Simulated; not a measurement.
**Bands of TiOs**

```yaml
crystal:
  lattice:
    - [3.08000, 0.00000, 0.00000]
    - [0.00000, 3.08000, 0.00000]
    - [0.00000, 0.00000, 3.08000]
  atoms:
    - { symbol: Ti, position: [0.50000, 0.50000, 0.50000] }
    - { symbol: Os, position: [0.00000, 0.00000, 0.00000] }
```

Atoms are numbered in the order listed.

The cell comes from COD entry 1537945, which wasn't checked; take it as a given geometry.

All numbers below come from DFT, PBE, all-electron LAPW, Dirac equation with spin-orbit coupling.

The runs use a Γ-centred 11×11×11 k mesh, Fermi–Dirac smearing of 0.05 eV, basis error target 0.25 meV/atom, no spin polarisation.

Points in fractions of the reciprocal vectors of this cell: Γ (0, 0, 0), X (0, 0.5, 0), M (0.5, 0.5, 0), R (0.5, 0.5, 0.5). The path joins them by straight lines in the order Γ–X–M–Γ–R–X–R–M; legs that retrace an earlier one aren't tabulated. Energies are in eV from the Fermi level.

(1) Is there a gap?

(2) List the levels between -5 and 5 eV at the symmetry points.

## Answers

(1) none: bands cross the Fermi level, a metal.

(2) 
Γ: -1.45 (×4), -0.97 (×2), 1.93 (×4), 3.65 (×4), 3.93 (×2)
X: -3.69 (×2), -3.40 (×2), -1.86 (×2), -1.42 (×2), -0.83 (×2), 0.03 (×2), 0.60 (×2), 0.78 (×2), 1.99 (×2), 2.09 (×2), 3.70 (×2)
M: -3.26 (×2), -3.02 (×2), 0.41 (×2), 1.18 (×2), 1.22 (×2), 1.33 (×2), 2.27 (×2), 2.99 (×2), 4.21 (×2), 4.40 (×2)
R: -3.81 (×4), -3.40 (×2), -2.11 (×2), -1.27 (×4), 1.42 (×4), 3.08 (×4)

Time and hardware: the run behind this (2 atoms in its input) took 4.1 min of wall time on one thread (processor not recorded). The program was a development build.
